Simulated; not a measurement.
# Relativity in YbN

```
CELL_PARAMETERS angstrom
0.00000 2.39260 2.39260
2.39260 0.00000 2.39260
2.39260 2.39260 0.00000
ATOMIC_POSITIONS crystal
Yb 0.00000 0.00000 0.00000
N 0.50000 0.50000 0.50000
```

Atoms are numbered in the order listed.

The cell is COD entry 9008771, as deposited and not checked against the literature; nothing was relaxed.

Where the f shell is localised, expect the real compound to differ from this run without U.

One fixed cell is solved with PBE by full-potential LAPW under different relativistic treatments. Pressure is positive in compression.

Settings: a Γ-centred 12×12×12 k mesh, Fermi–Dirac smearing of 0.05 eV, basis error target 0.25 meV/atom, no spin polarisation.

```tsv
setting	P (GPa)
scalar-relativistic	1.31
non-relativistic	?
with spin–orbit coupling	?
scalar-relativistic, point nuclei	1.30
```

Question: What belongs in the row "with spin–orbit coupling", column "P (GPa)"?

Answer: 0.68.

Question: Fill in "P (GPa)" for the row "non-relativistic".

Answer: 22.79.

Time and hardware: 4 timed runs behind this (inputs of 2 atoms) took 35 s to 6.6 min of wall time each, on one thread (processor not recorded). The program was a development build.
